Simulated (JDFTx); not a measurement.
# TiNi (Pm-3m) in JDFTx: reference runs

Aim: a first look at TiNi with PBE, on the cell as given.

Everything below comes from runs of JDFTx 1.7.0 (patched build). Logs are shortened: lines on timing, memory, paths and dates and some standing lists are left out, and cuts for length are marked. The log counts tension as positive stress, the text compression.

## Step 1: The structure

Symmetry: Pm-3m, No. 221, cubic system. Conventional cell: a = 2.988 Å, b = 2.988 Å, c = 2.988 Å, α = 90.00°, β = 90.00°, γ = 90.00°. Ni (site symmetry m-3m) is surrounded by 8 Ti at 2.59 Å. Ti (site symmetry m-3m) has 8 Ni at 2.59 Å as nearest neighbours.

The cell comes from a database or a generator and needn't be the stable form of this composition.

## Step 2: Single point, PBE, collinear spin, ferromagnetic start

File TiNi.in:

```
lattice \
    5.6466266280     0.0000000000     0.0000000000 \
    0.0000000000     5.6466266280     0.0000000000 \
    0.0000000000     0.0000000000     5.6466266280
coords-type Lattice
ion Ni     0.0000000000     0.0000000000     0.0000000000 1
ion Ti     0.5000000000     0.5000000000     0.5000000000 1

ion-species pseudo/Ni.upf
ion-species pseudo/Ti.upf
elec-cutoff 49 392
elec-ex-corr gga-PBE
kpoint-folding 9 9 9
elec-smearing Fermi 0.0018374661
elec-n-bands 23
spintype z-spin
initial-magnetic-moments Ni 1 Ti 1
elec-initial-magnetization 2 no
electronic-SCF nIterations 100 energyDiffThreshold 1e-09
electronic-minimize nIterations 30 energyDiffThreshold 1e-7
converge-empty-states yes
forces-output-coords Cartesian

dump-name run.$VAR
dump End Ecomponents EigStats BandEigs Kpoints Forces Stress
```

Potentials or basis: PseudoDojo-SR-PBE-0.5-standard.

Run with:

```bash
> jdftx -c 1 -i TiNi.in -o TiNi.out
```

The log of the run:

```text
*************** JDFTx 1.7.0 (patched build) ***************

Input parsed successfully to the following command list (including defaults):
[... the input with its defaults ...]

---------- Setting up symmetries ----------

Found 48 point-group symmetries of the bravais lattice
Found 48 space-group symmetries with basis
Applied RMS atom displacement 0 bohrs to make symmetries exact.

---------- Initializing the Grid ----------
R =
[      5.64663            0            0  ]
[            0      5.64663            0  ]
[            0            0      5.64663  ]
unit cell volume = 180.039
G =
[    1.11273          0          0  ]
[          0    1.11273          0  ]
[          0          0    1.11273  ]
Minimum fftbox size, Smin = [  52  52  52  ]
Chosen fftbox size, S = [  54  54  54  ]

---------- Initializing tighter grid for wavefunction operations ----------
R =
[      5.64663            0            0  ]
[            0      5.64663            0  ]
[            0            0      5.64663  ]
unit cell volume = 180.039
G =
[    1.11273          0          0  ]
[          0    1.11273          0  ]
[          0          0    1.11273  ]
Minimum fftbox size, Smin = [  36  36  36  ]
Chosen fftbox size, S = [  36  36  36  ]

---------- Exchange Correlation functional ----------
Initalized PBE GGA exchange.
Initalized PBE GGA correlation.

---------- Setting up pseudopotentials ----------
Width of ionic core gaussian charges (only for fluid interactions / plotting) set to 0

Reading pseudopotential file 'pseudo/Ni.upf':
  'Ni' pseudopotential, 'PBE' functional
  Generated using ONCVPSP code by D. R. Hamann
  18 valence electrons, 4 orbitals, 6 projectors, 1001 radial grid points, with lMax = 2
    3S    l: 0   occupation:  2.0   eigenvalue: -4.081355
    3P    l: 1   occupation:  6.0   eigenvalue: -2.623460
    3D    l: 2   occupation:  8.0   eigenvalue: -0.326118
    4S    l: 0   occupation:  2.0   eigenvalue: -0.207378
  Core radius for overlap checks: 1.60 bohrs.

Reading pseudopotential file 'pseudo/Ti.upf':
  'Ti' pseudopotential, 'PBE' functional
  Generated using ONCVPSP code by D. R. Hamann
  12 valence electrons, 4 orbitals, 6 projectors, 1001 radial grid points, with lMax = 2
    3S    l: 0   occupation:  2.0   eigenvalue: -2.301740
    3P    l: 1   occupation:  6.0   eigenvalue: -1.428110
    3D    l: 2   occupation:  2.0   eigenvalue: -0.156511
    4S    l: 0   occupation:  2.0   eigenvalue: -0.164159
  Core radius for overlap checks: 1.61 bohrs.

Initialized 2 species with 2 total atoms.

Folded 1 k-points by 9x9x9 to 729 k-points.

---------- Setting up k-points, bands, fillings ----------
Reduced to 35 k-points under symmetry.
Computing the number of bands and number of electrons
Calculating initial fillings.
nElectrons:  30.000000   nBands: 23   nStates: 70

----- Setting up reduced wavefunction bases (one per k-point) -----
average nbasis = 2950.103 , ideal nbasis = 2949.547

---------- Setting up ewald sum ----------
Optimum gaussian width for ewald sums = 2.006908 bohr.
Real space sum over 1331 unit cells with max indices [  5  5  5  ]
Reciprocal space sum over 2197 terms with max indices [  6  6  6  ]

---------- Allocating electronic variables ----------
Initializing wave functions:  linear combination of atomic orbitals
Note: number of bands (23) exceeds available atomic orbitals (20)
Ni (M=1) pseudo-atom majority spin occupations:   s ( 1 0.5 )  p ( 3 )  d ( 5 )
Ni (M=1) pseudo-atom minority spin occupations:   s ( 1 0 )  p ( 3 )  d ( 4.5 )
Ti (M=1) pseudo-atom majority spin occupations:   s ( 1 1 )  p ( 3 )  d ( 1.5 )
Ti (M=1) pseudo-atom minority spin occupations:   s ( 1 1 )  p ( 3 )  d ( 0.5 )
	FillingsUpdate:  mu: +0.827763400  nElectrons: 30.000000  magneticMoment: [ Abs: 0.06270  Tot: +0.02006 ]
LCAOMinimize: Iter:   0  F: -202.7596060385295971  |grad|_K:  2.085e-02  alpha:  1.000e+00
	FillingsUpdate:  mu: +0.799990338  nElectrons: 30.000000  magneticMoment: [ Abs: 0.06694  Tot: +0.02965 ]
LCAOMinimize: Iter:   1  F: -217.0408640784416150  |grad|_K:  2.512e-02  alpha:  2.715e-01  linmin: -1.123e-01  cgtest:  3.920e-01
	FillingsUpdate:  mu: +0.812662261  nElectrons: 30.000000  magneticMoment: [ Abs: 0.03853  Tot: +0.01381 ]
[... 74 lines of inner loops ...]
LCAOMinimize: 	Predicted alpha/alphaT>3.000000, increasing alphaT to 4.281510e-01.
	FillingsUpdate:  mu: +0.655152645  nElectrons: 30.000000  magneticMoment: [ Abs: 0.16890  Tot: -0.16888 ]
LCAOMinimize: Iter:  28  F: -222.3958946962210632  |grad|_K:  1.379e-06  alpha:  8.899e-01  linmin: -1.448e-03  cgtest: -4.830e-02
LCAOMinimize: Converged (|Delta F|<1.000000e-06 for 2 iters).

-------- Electronic minimization -----------
Will mix electronic density at each iteration.
	FillingsUpdate:  mu: +0.655152645  nElectrons: 30.000000  magneticMoment: [ Abs: 0.16890  Tot: -0.16888 ]
	FillingsUpdate:  mu: +0.646479199  nElectrons: 30.000000  magneticMoment: [ Abs: 0.16890  Tot: -0.16888 ]
SCF: Cycle:  0   F: -222.408846244553644   dF: -1.295e-02   |Residual|: 2.791e-01   |deigs|: 5.385e-02
	FillingsUpdate:  mu: +0.608878775  nElectrons: 30.000000  magneticMoment: [ Abs: 0.14101  Tot: -0.13921 ]
SCF: Cycle:  1   F: -222.194643689862971   dF: +2.142e-01   |Residual|: 3.745e-01   |deigs|: 6.933e-02
	FillingsUpdate:  mu: +0.616957851  nElectrons: 30.000000  magneticMoment: [ Abs: 0.10493  Tot: -0.10461 ]
SCF: Cycle:  2   F: -222.425057161299094   dF: -2.304e-01   |Residual|: 1.679e-01   |deigs|: 4.882e-02
	FillingsUpdate:  mu: +0.613608952  nElectrons: 30.000000  magneticMoment: [ Abs: 0.08183  Tot: -0.08182 ]
SCF: Cycle:  3   F: -222.482681352128395   dF: -5.762e-02   |Residual|: 2.963e-02   |deigs|: 1.391e-02
	FillingsUpdate:  mu: +0.613990878  nElectrons: 30.000000  magneticMoment: [ Abs: 0.07093  Tot: -0.07092 ]
SCF: Cycle:  4   F: -222.484764602279540   dF: -2.083e-03   |Residual|: 1.696e-02   |deigs|: 3.585e-03
	FillingsUpdate:  mu: +0.613835118  nElectrons: 30.000000  magneticMoment: [ Abs: 0.05711  Tot: -0.05710 ]
SCF: Cycle:  5   F: -222.485157079087287   dF: -3.925e-04   |Residual|: 7.462e-03   |deigs|: 6.754e-04
	FillingsUpdate:  mu: +0.613790441  nElectrons: 30.000000  magneticMoment: [ Abs: 0.05006  Tot: -0.05004 ]
SCF: Cycle:  6   F: -222.485288553186479   dF: -1.315e-04   |Residual|: 1.933e-03   |deigs|: 4.186e-04
	FillingsUpdate:  mu: +0.613808499  nElectrons: 30.000000  magneticMoment: [ Abs: 0.04005  Tot: -0.04004 ]
SCF: Cycle:  7   F: -222.485297220157065   dF: -8.667e-06   |Residual|: 5.773e-04   |deigs|: 1.260e-04
	FillingsUpdate:  mu: +0.613809296  nElectrons: 30.000000  magneticMoment: [ Abs: 0.03806  Tot: -0.03805 ]
SCF: Cycle:  8   F: -222.485297207308463   dF: +1.285e-08   |Residual|: 6.177e-04   |deigs|: 2.212e-05
	FillingsUpdate:  mu: +0.613841618  nElectrons: 30.000000  magneticMoment: [ Abs: 0.02584  Tot: -0.02583 ]
SCF: Cycle:  9   F: -222.485295741740856   dF: +1.466e-06   |Residual|: 1.063e-03   |deigs|: 1.131e-04
	FillingsUpdate:  mu: +0.613845516  nElectrons: 30.000000  magneticMoment: [ Abs: 0.00270  Tot: +0.00268 ]
SCF: Cycle: 10   F: -222.485298102236953   dF: -2.360e-06   |Residual|: 5.812e-04   |deigs|: 2.185e-04
	FillingsUpdate:  mu: +0.613828285  nElectrons: 30.000000  magneticMoment: [ Abs: 0.00105  Tot: -0.00104 ]
SCF: Cycle: 11   F: -222.485298215997744   dF: -1.138e-07   |Residual|: 2.426e-04   |deigs|: 4.452e-05
	FillingsUpdate:  mu: +0.613815699  nElectrons: 30.000000  magneticMoment: [ Abs: 0.00151  Tot: -0.00146 ]
SCF: Cycle: 12   F: -222.485298269667396   dF: -5.367e-08   |Residual|: 7.503e-05   |deigs|: 2.099e-05
	FillingsUpdate:  mu: +0.613824244  nElectrons: 30.000000  magneticMoment: [ Abs: 0.00075  Tot: -0.00075 ]
SCF: Cycle: 13   F: -222.485298267262124   dF: +2.405e-09   |Residual|: 9.332e-05   |deigs|: 1.529e-05
	FillingsUpdate:  mu: +0.613821663  nElectrons: 30.000000  magneticMoment: [ Abs: 0.00010  Tot: +0.00008 ]
SCF: Cycle: 14   F: -222.485298276989624   dF: -9.728e-09   |Residual|: 1.339e-05   |deigs|: 8.241e-06
	FillingsUpdate:  mu: +0.613821043  nElectrons: 30.000000  magneticMoment: [ Abs: 0.00005  Tot: -0.00004 ]
SCF: Cycle: 15   F: -222.485298277216003   dF: -2.264e-10   |Residual|: 1.307e-05   |deigs|: 2.146e-06
	FillingsUpdate:  mu: +0.613821618  nElectrons: 30.000000  magneticMoment: [ Abs: 0.00011  Tot: -0.00011 ]
SCF: Cycle: 16   F: -222.485298277430616   dF: -2.146e-10   |Residual|: 6.418e-06   |deigs|: 1.391e-05
SCF: Converged (|Delta E|<1.000000e-09 for 2 iters).

Setting wave functions to eigenvectors of Hamiltonian
Converging empty states (this may take a while): |deigs|: 1.361e-04

# Stress tensor in Cartesian coordinates [Eh/a0^3]:
[ -0.000131856            0            0  ]
[            0 -0.000131856            0  ]
[            0            0 -0.000131856  ]

# Ionic positions in lattice coordinates:
ion Ni   0.000000000000000   0.000000000000000   0.000000000000000 1
ion Ti   0.500000000000000   0.500000000000000   0.500000000000000 1

# Forces in Cartesian coordinates:
force Ni  -0.000000000000000   0.000000000000000  -0.000000000000000 1
force Ti  -0.000000000000000  -0.000000000000000  -0.000000000000000 1

# Energy components:
   Eewald =     -148.2559118701706211
       EH =       64.5061893065263803
     Eloc =     -189.7911119234743751
      Enl =      -25.7560304083868523
      Exc =      -30.1579515869218540
 Exc_core =        4.6862859818932483
       KE =      102.2843111652669421
-------------------------------------
     Etot =     -222.4842193352670847
       TS =        0.0010789421635289
-------------------------------------
        F =     -222.4852982774306156

IonicMinimize: Iter:   0  F: -222.485298277430616  |grad|_K:        nan
IonicMinimize: None of the convergence criteria satisfied after 0 iterations.

#--- Lowdin population analysis ---
# oxidation-state Ni +0.262
# magnetic-moments Ni -0.000
# oxidation-state Ti +0.094
# magnetic-moments Ti -0.000

Dumping 'run.eigStats' ...
	eMin: -3.194027 at state 35 ( [ +0.000000 +0.000000 +0.000000 ] spin -1 )
	HOMO: +0.613388 at state 17 ( [ +0.111111 +0.111111 +0.333333 ] spin 1 )
	mu  : +0.613823
	LUMO: +0.614931 at state 55 ( [ +0.111111 +0.222222 +0.333333 ] spin -1 )
	eMax: +1.211418 at state 15 ( [ +0.111111 +0.111111 +0.111111 ] spin 1 )
	HOMO-LUMO gap: +0.001543
	Optical gap  : +0.002299 at state 17 ( [ +0.111111 +0.111111 +0.333333 ] spin 1 )
Done!
```

Run time: 5.8 min. Hardware: 1 thread of Arm Neoverse V1, shared host; peak memory 0.24 GiB.

What came out:

```
Free energy            : -6054.1334 eV
Pressure               : 3.9 GPa
Band gap on the k mesh : none (metal or under the smearing width)
Net moment             : 0.00 μB per cell
Absolute moment        : 0.00 μB per cell
```

Levels at points of the mesh, in eV from the Fermi level:
Spin up:
| k point | band 11 | band 12 | band 13 | band 14 | band 15 | band 16 | band 17 | band 18 | band 19 |
| --- | --- | --- | --- | --- | --- | --- | --- | --- | --- |
| (0.00, 0.00, 0.00) | -3.93 | -2.02 | -2.02 | -2.02 | 0.44 | 0.44 | 2.60 | 2.60 | 2.60 |
Spin down:
| k point | band 11 | band 12 | band 13 | band 14 | band 15 | band 16 | band 17 | band 18 | band 19 |
| --- | --- | --- | --- | --- | --- | --- | --- | --- | --- |
| (0.00, 0.00, 0.00) | -3.93 | -2.02 | -2.02 | -2.02 | 0.44 | 0.44 | 2.60 | 2.60 | 2.60 |
